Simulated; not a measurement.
Computed with DFT PBE, scalar-relativistic, plane waves, PAW. All cells share a 420 eV cutoff and Γ-centred k meshes spaced at most 0.3 Å⁻¹ (0.19 for metals, 2π included).

Temperature and zero-point effects are left out. Larger cells and other orderings weren't all tried, so the list isn't exhaustive. The k mesh leaves about 4 meV/atom of noise in metals. Magnetic atoms first started from parallel or listed moments, and other orders weren't tried. The functional can misorder magnetic and non-magnetic phases.

4 distinct structures were compared, and only named types are asked about.

(1) Which is lower for Fe3P, the Ni3Sn (D0_19) or the BiF3 (D0_3) structure, and by how much?

(2) Which is lower for Fe3P, the Ni3Sn (D0_19) or the A15 structure, and by how much?

Results:

(1) The BiF3 (D0_3) structure, by 65 meV/atom. It takes 10.7 Å³/atom against 11.0.

(2) The A15 structure, by 60 meV/atom. It takes 11.2 Å³/atom against 11.0.

Timing: 6 of the runs behind this (PBE cell relaxation) took 12 s to 11 min of wall time each (median 2.1 min), on 1 to 8 threads of various Arm Neoverse and Intel Xeon processors (where recorded). Some hosts were shared with other jobs. The program was a development build.
